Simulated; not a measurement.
# Ta3Cu (P1): convergence with wavefunction cutoff

Aim: find how far wavefunction cutoff must go before the results for Ta3Cu settle, at r2SCAN. This setting moves, with any that are tied to it; all else stays.

Everything below comes from runs of the program. Logs are shortened: lines on timing, memory, paths and dates and some standing lists are left out, and cuts for length are marked.

## (1) The cell of the first run

The typed cell holds 4 atoms: a = 5.076 Å, b = 5.076 Å, c = 5.076 Å, α = 133.43°, β = 133.43°, γ = 67.98°.

The cell comes from a database or a generator and needn't be the stable form of this composition.

The cell isn't the ideal one: atoms moved at random, drawn with an rms of 0.05 Å.

## (2) With wavefunction cutoff 200 eV

The input, input.yaml:

```yaml
crystal:
  lattice:
    - [-2.006507, 2.006507, 4.20817]
    - [2.006507, -2.006507, 4.20817]
    - [2.006507, 2.006507, -4.20817]
  atoms:
    - { symbol: Ta, position: [0.501849, 0.49359, -0.008205] }
    - { symbol: Ta, position: [0.253965, 0.749791, 0.498054] }
    - { symbol: Ta, position: [0.740121, 0.248215, 0.49693] }
    - { symbol: Cu, position: [-0.000563, -0.001324, -0.006298] }
hamiltonian:
  xc: r2scan
  pseudopotentials: { kind: paw }
kpoints:
  mp_grid: { grid: [5, 5, 7] }
scf:
  occupations: { method: fermi_dirac, width: 0.05 }
output:
  forces: true
  stress: true
  eigenvalues: true
basis:
  ecutwfc: "200 eV"
```

Potentials or basis: built-in PAW.

Run with:

```sh
dft run input.yaml --threads 2 --pin off --max-ram 5632MiB --backend cpu --events-out ev --progress --plain --runs-dir out
```

Log:

```text
Warning: basis.ecutwfc = 200 eV is below the records' recommended 500 eV, and the density's cutoff is lower with it unless basis.ecutrho_ratio is high enough to keep the records' density cutoff: compare with a run at a higher cutoff
Warning: RAYON_NUM_THREADS=2 ignored (pool sized by the plan → 2); use --threads N
Engine: dft, aarch64-unknown-linux-gnu
Pseudopotentials: kind: paw
Pseudopotential: Ta, paw, valence charge 13, recommended cutoff 500 eV (meta_gga), Ta.paw
Pseudopotential: Cu, paw, valence charge 19, recommended cutoff 500 eV (meta_gga), Cu.paw
Functional definition: r2SCAN
  parameter k0 = 0.174
  parameter k1 = 0.065
  parameter a1 = 4.9479
  exchange = r2scan_x(k0 = k0, k1 = k1, a1 = a1)
  correlation = r2scan_c
Crystal: 4 atoms, lattice volume = 67.770 Å³
Basis set: ecut = 200 eV, 437 PW (Γ), exchange–correlation on 96×96×96 points (64 copies of the dense FFT grid, shifted against one another)
Bands: 35, of which v1, the nominal top of the filled ones, is band 29 counted from 1 (28 counted from 0)
Symmetry: 1 space group operations
Space group: P1 (ITA 1), of the structure as read, at distance tolerance 4.1e-5 Å
k-points: 88 of 175 (time reversal used)
Non-local potential: Ta, projectors of the file, l = 0: 3, l = 1: 2, l = 2: 2, l = 3: 1
Non-local potential: Cu, projectors of the file, l = 0: 3, l = 1: 2, l = 2: 3, l = 3: 1
PAW form: soft (Blöchl's): semilocal exchange-correlation on the pseudo side does not see the compensation charge
PAW frozen core: Ta, regenerated for the run's functional (the file was generated under x = pbe(κ = 0.804, μ = 0.2195149727645171), c = pbe(β = 0.06672455060314922))
PAW frozen core: Cu, regenerated for the run's functional (the file was generated under x = pbe(κ = 0.804, μ = 0.2195149727645171), c = pbe(β = 0.06672455060314922))
PAW one-centre angular grid: Ta, 590 points (default); XC on 160 Gauss nodes
PAW one-centre angular grid: Cu, 590 points (default); XC on 160 Gauss nodes
Initial density: superposition of atomic densities (neutral atoms: chi_scale 0, normalization atom), corrected by the library's trained network
Initial wavefunctions: pseudopotential atomic-orbital guess
Functional: x = r2scan, c = r2scan; τ floored in thin density (d = 2e-4 eV/Å³)
SCF iter   1: F=—  HF=-36446.098279 eV  |F-HF|=—  |Δ(HF+E_count)|=         —  Δρ=8.97e-2  dr2=2.20e0  dr2_τ=5.56e-1  ethr=1.77e-3  ⟨swp⟩=3.4  Hψ=9438  notcnv=0
preconditioner: auto → Kerker (q_TF=auto, 2.658 Å⁻¹)  [metal: Δε(μ)=0.014 eV  Ē_g=4.979 eV  σ=0.050 eV  W_gap=0.07  n_scr=14 (ndim 8)  ℏωp=23.0 eV  f_vac=0.000  D(μ)=2.51/eV (n_scr^D=14)]
SCF iter   2: F=—  HF=-36444.766408 eV  |F-HF|=—  |Δ(HF+E_count)|=    1.33e0  Δρ=1.03e-1  dr2=5.56e0  dr2_τ=1.72e-2  ethr=1.77e-3  ⟨swp⟩=3.0  Hψ=7311  notcnv=0  defer=5
SCF iter   3: F=—  HF=-36444.385536 eV  |F-HF|=—  |Δ(HF+E_count)|=   3.81e-1  Δρ=5.21e-2  dr2=1.76e0  dr2_τ=1.04e-2  ethr=1.77e-3  ⟨swp⟩=2.0  Hψ=5413  notcnv=0  defer=7
SCF iter   4: F=—  HF=-36443.989351 eV  |F-HF|=—  |Δ(HF+E_count)|=   3.96e-1  Δρ=3.47e-2  dr2=4.14e-1  dr2_τ=2.59e-3  ethr=1.77e-3  ⟨swp⟩=2.0  Hψ=5435  notcnv=0  defer=7
SCF iter   5: F=—  HF=-36443.967346 eV  |F-HF|=—  |Δ(HF+E_count)|=   2.20e-2  Δρ=2.72e-3  dr2=8.86e-3  dr2_τ=1.62e-4  ethr=7.14e-4  ⟨swp⟩=2.0  Hψ=5355  notcnv=0  defer=7
SCF iter   6: F=—  HF=-36443.968127 eV  |F-HF|=—  |Δ(HF+E_count)|=   7.80e-4  Δρ=2.64e-3  dr2=5.26e-3  dr2_τ=1.77e-5  ethr=1.53e-5  ⟨swp⟩=1.0  Hψ=3073  notcnv=0  defer=7
SCF iter   7: F=—  HF=-36443.967173 eV  |F-HF|=—  |Δ(HF+E_count)|=   9.53e-4  Δρ=4.57e-4  dr2=1.76e-4  dr2_τ=5.72e-6  ethr=9.07e-6  ⟨swp⟩=2.0  Hψ=3625  notcnv=0  defer=7
SCF iter   8: F=—  HF=-36443.967147 eV  |F-HF|=—  |Δ(HF+E_count)|=   2.64e-5  Δρ=4.78e-5  dr2=1.75e-6  dr2_τ=8.05e-8  ethr=3.03e-7  ⟨swp⟩=2.0  Hψ=4049  notcnv=0  defer=7
SCF iter   9: F=—  HF=-36443.967148 eV  |F-HF|=—  |Δ(HF+E_count)|=   8.72e-7  Δρ=2.62e-5  dr2=5.28e-7  dr2_τ=4.08e-9  ethr=3.02e-9  ⟨swp⟩=2.0  Hψ=4101  notcnv=0  defer=7
SCF iter  10: F=-36443.967148 eV  HF=-36443.967148 eV  |F-HF|=5.68e-9  |Δ(HF+E_count)|=   8.35e-8  Δρ=2.77e-6  dr2=8.99e-9  dr2_τ=1.32e-9  ethr=1.72e-10  ⟨swp⟩=2.9  Hψ=10376  notcnv=0
SCF 1 converged in 10 iterations: F = -36443.967148 eV  dr2 = 8.99e-9
SCF converged after 10 iterations
Free energy (F): -36443.967148 eV
Harris-Foulkes:  -36443.967148 eV  (|F-HF|=5.68e-9)
Internal energy: -36443.944246 eV  (E = F + TS)
E sigma→0 (E₀):  -36443.955697 eV
Entropy (-TS):   -0.022902 eV (-5.725 meV/atom)
Fermi energy:    17.870111 eV
--- Per-component energies (eV) ---
  E_band       = -796.454383
  E_kinetic    = 1410.699767
  E_local      = -6515.182005  (includes V_loc(G=0)·N_el)
  E_nonlocal   = 523.906357
  E_hartree    = 2777.402117
  E_xc         = -691.359006
  E_vxc        = -782.646016  (∫ρ·V_xc dr)
  E_paw        = -27030.433552  (= ΣΔE_a)
  E_vpaw       = -1029.840890  (= ΣTr[D̂ρ^β])
  E_aug_tail   = 0.013027  (compensation charges beyond the density's cutoff)
  E_vtau       = 41.790557  (kinetic-family band-sum trace: ∫τ·v_τ [+ j·A + Jᵃ·Aᵃ] dr)
  E_ewald      = -6916.421002
  E_core_change = -2.569949  (= ΣΔE_core)
  E_smearing   = -0.022902  (= −TS)
  E_closure    = 0.000000  (closes the sum)
  Σ components = -36443.967148   (vs F -36443.967148, Δ=0.00e0)
--- Forces (eV/Å), atoms counted from 1 ---
  atom   1  Ta     0.28097270    -0.07179153    -0.27777548
  atom   2  Ta     0.05464063    -0.19160401     0.00097193
  atom   3  Ta    -0.33596320     0.24360085     0.38562868
  atom   4  Cu     0.00034780     0.01979785    -0.10882472
  max |Σ_I F_I| component: 3.15e-6 eV/Å
--- Stress (GPa, compression-positive) ---
        3.669687       0.694824      -0.153419
        0.694824       2.796137      -0.206239
       -0.153419      -0.206239       2.366652
  P = ⅓ Tr σ = 2.9442 GPa (29.442 kbar)
--- Band table (eV; the first three rows and the last of 88) ---
  k-point 0: bands = ["-101.2189", "-57.0926", "-57.0812", "-56.9210", "-52.2192", "-52.0789", "-52.0635", "-18.2126", "-18.1027", "-18.0964", "-17.8340", "-17.8155", "-17.6829", "-17.2758", "-17.2418", "-17.2126", "9.2091", "12.5927", "13.0438", "13.0935", "13.6356", "13.6565", "14.3208", "14.8853", "15.4977", "16.2411", "16.2701", "17.5659", "17.6252", "17.6711", "20.0192", "20.4987", "20.6526", "20.7161", "22.3809"]
  k-point 1: bands = ["-101.1542", "-57.0322", "-56.9976", "-56.9273", "-52.2056", "-52.0813", "-52.0744", "-18.2532", "-18.0455", "-17.9578", "-17.9247", "-17.8227", "-17.5669", "-17.3908", "-17.2242", "-17.2037", "9.7846", "12.9497", "13.2368", "13.3310", "13.5411", "13.5887", "14.7849", "14.8604", "15.4496", "16.0078", "16.5774", "17.1077", "17.4927", "17.7711", "18.7943", "20.5387", "20.5943", "21.0884", "21.6844"]
  k-point 2: bands = ["-101.0706", "-56.9705", "-56.9180", "-56.8815", "-52.1723", "-52.0991", "-52.0890", "-18.3237", "-18.0544", "-17.9144", "-17.8950", "-17.6939", "-17.5283", "-17.4313", "-17.2842", "-17.1692", "11.3019", "13.2102", "13.2414", "13.5742", "13.6153", "13.6899", "13.9303", "15.7294", "16.0336", "16.1379", "16.3891", "17.1425", "17.2704", "17.5742", "18.3443", "19.1840", "20.7187", "21.2030", "21.4368"]
  k-point 87: bands = ["-101.1088", "-56.9944", "-56.9629", "-56.9166", "-52.1653", "-52.1030", "-52.0922", "-18.3137", "-18.0678", "-17.9997", "-17.8475", "-17.6965", "-17.5072", "-17.4369", "-17.2956", "-17.1934", "11.5935", "13.1415", "13.1964", "13.5145", "13.5493", "13.7056", "13.9919", "15.6408", "15.8046", "16.1061", "16.5596", "16.9698", "17.2961", "17.6562", "18.2538", "19.2254", "20.6667", "21.0933", "21.4607"]
```

Wall time 8 s (2 threads of Arm Neoverse V2, shared host); peak memory 0.42 GiB.

What came out:

* Free energy: -36443.9671 eV
* Pressure: 2.9 GPa
* Largest force: 0.566 eV/Å
* Band gap on the k mesh: none (metal or under the smearing width)

## (3) With wavefunction cutoff 250 eV

Edit input.yaml of step 2 so:

```diff
@@ -22,2 +22,2 @@
 basis:
-  ecutwfc: "200 eV"
+  ecutwfc: "250 eV"
```

Potentials or basis: built-in PAW.

Run with:

```sh
dft run input.yaml --threads 2 --pin off --max-ram 5632MiB --backend cpu --events-out ev --progress --plain --runs-dir out
```

It took 10 s on 2 threads of Arm Neoverse V2, shared host; peak memory 0.47 GiB.

Results:

| Property | Result |
| --- | --- |
| Free energy | -36460.7956 eV |
| Pressure | -2.3 GPa |
| Largest force | 0.735 eV/Å |
| Band gap on the k mesh | none (metal or under the smearing width) |

## (4) With wavefunction cutoff 300 eV

Edit input.yaml of step 3 so:

```diff
@@ -22,2 +22,2 @@
 basis:
-  ecutwfc: "250 eV"
+  ecutwfc: "300 eV"
```

Run with:

```sh
dft run input.yaml --threads 2 --pin off --max-ram 5632MiB --backend cpu --events-out ev --progress --plain --runs-dir out
```

It took 12 s on 2 threads of Arm Neoverse V2, shared host; peak memory 0.51 GiB.

Results:

| Quantity | Value |
| --- | --- |
| Free energy | -36463.2192 eV |
| Pressure | -2.8 GPa |
| Largest force | 0.707 eV/Å |
| Band gap on the k mesh | none (metal or under the smearing width) |

## (5) With wavefunction cutoff 350 eV

Edit input.yaml of step 4 so:

```diff
@@ -22,2 +22,2 @@
 basis:
-  ecutwfc: "300 eV"
+  ecutwfc: "350 eV"
```

Run with:

```sh
dft run input.yaml --threads 2 --pin off --max-ram 5632MiB --backend cpu --events-out ev --progress --plain --runs-dir out
```

It took 16 s on 2 threads of Arm Neoverse V2, shared host; peak memory 0.57 GiB.

Results:

- Free energy: -36463.4869 eV
- Pressure: -2.8 GPa
- Largest force: 0.707 eV/Å
- Band gap on the k mesh: none (metal or under the smearing width)

## (6) With wavefunction cutoff 400 eV

Edit input.yaml of step 5 so:

```diff
@@ -22,2 +22,2 @@
 basis:
-  ecutwfc: "350 eV"
+  ecutwfc: "400 eV"
```

Potentials or basis: built-in PAW.

Run with:

```sh
dft run input.yaml --threads 2 --pin off --max-ram 5632MiB --backend cpu --events-out ev --progress --plain --runs-dir out
```

Run time: 18 s. Hardware: 2 threads of Arm Neoverse V2, shared host; peak memory 0.57 GiB.

The run converged. Its results:

- Free energy: -36463.5122 eV
- Pressure: -2.8 GPa
- Largest force: 0.706 eV/Å
- Band gap on the k mesh: none (metal or under the smearing width)

## (7) With wavefunction cutoff 450 eV

Edit input.yaml of step 6 so:

```diff
@@ -22,2 +22,2 @@
 basis:
-  ecutwfc: "400 eV"
+  ecutwfc: "450 eV"
```

Run with:

```sh
dft run input.yaml --threads 2 --pin off --max-ram 5632MiB --backend cpu --events-out ev --progress --plain --runs-dir out
```

Run time: 25 s. Hardware: 2 threads of Arm Neoverse V2, shared host; peak memory 0.59 GiB.

The run converged. Its results:

```yaml
Free_energy: -36463.5210 eV
Pressure: -2.7 GPa
Largest_force: 0.706 eV/Å
Band_gap_on_the_k_mesh: none (metal or under the smearing width)
```

## (8) With wavefunction cutoff 500 eV

Edit input.yaml of step 7 so:

```diff
@@ -22,2 +22,2 @@
 basis:
-  ecutwfc: "450 eV"
+  ecutwfc: "500 eV"
```

Run with:

```sh
dft run input.yaml --threads 2 --pin off --max-ram 5632MiB --backend cpu --events-out ev --progress --plain --runs-dir out
```

It took 24 s on 2 threads of Arm Neoverse V2, shared host; peak memory 0.68 GiB.

The run converged. Its results:

```yaml
Free_energy: -36463.5263 eV
Pressure: -2.7 GPa
Largest_force: 0.706 eV/Å
Band_gap_on_the_k_mesh: none (metal or under the smearing width)
```

## (9) With wavefunction cutoff 600 eV

Edit input.yaml of step 8 so:

```diff
@@ -22,2 +22,2 @@
 basis:
-  ecutwfc: "500 eV"
+  ecutwfc: "600 eV"
```

Potentials or basis: built-in PAW.

Run with:

```sh
dft run input.yaml --threads 2 --pin off --max-ram 5632MiB --backend cpu --events-out ev --progress --plain --runs-dir out
```

Wall time 29 s (2 threads of Arm Neoverse V2, shared host); peak memory 0.82 GiB.

It converged, with:

| Quantity | Value |
| --- | --- |
| Free energy | -36463.5323 eV |
| Pressure | -2.7 GPa |
| Largest force | 0.706 eV/Å |
| Band gap on the k mesh | none (metal or under the smearing width) |

## (10) With wavefunction cutoff 800 eV

Edit input.yaml of step 9 so:

```diff
@@ -22,2 +22,2 @@
 basis:
-  ecutwfc: "600 eV"
+  ecutwfc: "800 eV"
```

Run with:

```sh
dft run input.yaml --threads 2 --pin off --max-ram 5632MiB --backend cpu --events-out ev --progress --plain --runs-dir out
```

It took 37 s on 2 threads of Arm Neoverse V2, shared host; peak memory 0.98 GiB.

It converged, with:

| Quantity | Value |
| --- | --- |
| Free energy | -36463.5382 eV |
| Pressure | -2.7 GPa |
| Largest force | 0.706 eV/Å |
| Band gap on the k mesh | none (metal or under the smearing width) |

## (11) The series at a glance

| wavefunction cutoff | energy less the tightest run, at zero smearing (meV/atom) | pressure (GPa) | largest force (eV/Å) | SCF cycles | CPU time (s) | peak memory (GiB) |
| --- | --- | --- | --- | --- | --- | --- |
| 200 eV | 4892.84 | 2.94 | 0.566 | 10 | 16 | 0.42 |
| 250 eV | 685.71 | -2.29 | 0.735 | 9 | 20 | 0.47 |
| 300 eV | 79.76 | -2.78 | 0.707 | 9 | 24 | 0.51 |
| 350 eV | 12.82 | -2.76 | 0.707 | 9 | 31 | 0.57 |
| 400 eV | 6.50 | -2.75 | 0.706 | 10 | 36 | 0.57 |
| 450 eV | 4.28 | -2.74 | 0.706 | 10 | 49 | 0.59 |
| 500 eV | 2.97 | -2.73 | 0.706 | 10 | 47 | 0.68 |
| 600 eV | 1.47 | -2.72 | 0.706 | 10 | 57 | 0.82 |
| 800 eV | 0.00 | -2.74 | 0.706 | 10 | 74 | 0.98 |

Against the tightest run, the pressure stays within 0.1 GPa from 300 eV on; the largest force stays within 0.005 eV/Å from 300 eV on. Not settled before the last step: the energy (to 1 meV/atom). The tightest run that finished is the yardstick and may itself not be fully converged.

Caveats: the PAW data sets come from PBE, with cores solved anew for the run's functional, which leaves a small shift of forces and pressure.
